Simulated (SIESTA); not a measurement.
Write the native input for SIESTA 5.4.2 that does the following.

| Quantity | Value |
| --- | --- |
| Task | band structure |
| Functional | LDA |
| Potentials or basis | PseudoDojo 0.4 standard (LDA files) |
| Basis | DZP (energy shift 0.003 Ry; two zetas on semicore shells) |
| Grid cutoff | 800 Ry |
| Energy shift | 0.003 Ry |
| k mesh | 10 × 10 × 9 |
| Occupations | fermi-dirac, width 0.05 eV |
| Spin | no spin polarisation |

B2W:

```xyz
3
Lattice="3.0200 0.0000 0.0000 -1.5100 2.6154 0.0000 0.0000 0.0000 3.0500" Properties=species:S:1:pos:R:3 pbc="T T T"
W     0.0000    0.0000    0.0000
B     1.5100    0.8718    1.5250
B     0.0000    1.7436    1.5250
```

One way to write it, as run:

B2W.fdf

```
SystemName                      B2W
SystemLabel                     B2W
NumberOfSpecies                 2
NumberOfAtoms                   3
%block ChemicalSpeciesLabel
  1  74 W
  2   5 B
%endblock ChemicalSpeciesLabel

LatticeConstant                 1.0 Ang
%block LatticeVectors
     3.0200000000     0.0000000000     0.0000000000
    -1.5100000000     2.6153967194     0.0000000000
     0.0000000000     0.0000000000     3.0500000000
%endblock LatticeVectors
AtomicCoordinatesFormat         Fractional
%block AtomicCoordinatesAndAtomicSpecies
     0.0000000000     0.0000000000     0.0000000000  1  W
     0.6666666667     0.3333333333     0.5000000000  2  B
     0.3333333333     0.6666666667     0.5000000000  2  B
%endblock AtomicCoordinatesAndAtomicSpecies

%block kgrid.MonkhorstPack
   10   0   0  0.0
    0  10   0  0.0
    0   0   9  0.0
%endblock kgrid.MonkhorstPack
XC.Functional                   LDA
XC.Authors                      PW92
PAO.BasisSize                   DZP
PAO.EnergyShift                 0.003 Ry
Mesh.Cutoff                     800 Ry
OccupationFunction              FD
ElectronicTemperature           0.05 eV
MaxSCFIterations                120
SCF.MustConverge                false
SCF.Mixer.Method                Pulay
SCF.Mixer.Weight                0.25
SCF.Mixer.History               8
SCF.DM.Tolerance                5.0e-05
SCF.H.Tolerance                 1.0e-03 eV
WriteForces                     true
Charge.Mulliken                 end
BandLinesScale                  ReciprocalLatticeVectors
%block BandLines
    1    0.000000   0.000000   0.000000  \Gamma
   10    0.500000   0.000000   0.000000  M
    6    0.333333   0.333333   0.000000  K
   11    0.000000   0.000000   0.000000  \Gamma
    9    0.000000   0.000000   0.500000  A
   10    0.500000   0.000000   0.500000  L
    6    0.333333   0.333333   0.500000  H
   11    0.000000   0.000000   0.500000  A
    1    0.500000   0.000000   0.500000  L
    9    0.500000   0.000000   0.000000  M
    1    0.333333   0.333333   0.000000  K
    9    0.333333   0.333333   0.500000  H
%endblock BandLines
%block PAO.Basis
  W 5
  n=5 0 2
    3.045 0.000
  n=6 0 2
    7.565 0.000
  n=5 1 2
    3.655 0.000
  n=6 1 1
    7.565
  n=5 2 2
    6.615 0.000
%endblock PAO.Basis
```

Potentials or basis: PseudoDojo 0.4 standard (LDA files), DZP (energy shift 0.003 Ry; two zetas on semicore shells).

Launch:

```bash
$ siesta < B2W.fdf > B2W.out 2>&1
```

It gave:

```json
{
  "Pressure": "27.3 GPa",
  "Band gap on the k mesh": "none (metal or under the smearing width)"
}
```

Caveat: short orbitals over semicore shells can move pressures by several GPa; spin-orbit coupling is left out, which moves the levels of the heavy elements; the basis of atomic orbitals isn't converged, which shifts pressures, moduli and gaps.

Wall time 6.2 min on 1 thread of Arm Neoverse N1 (shared host), peak memory 0.39 GiB.
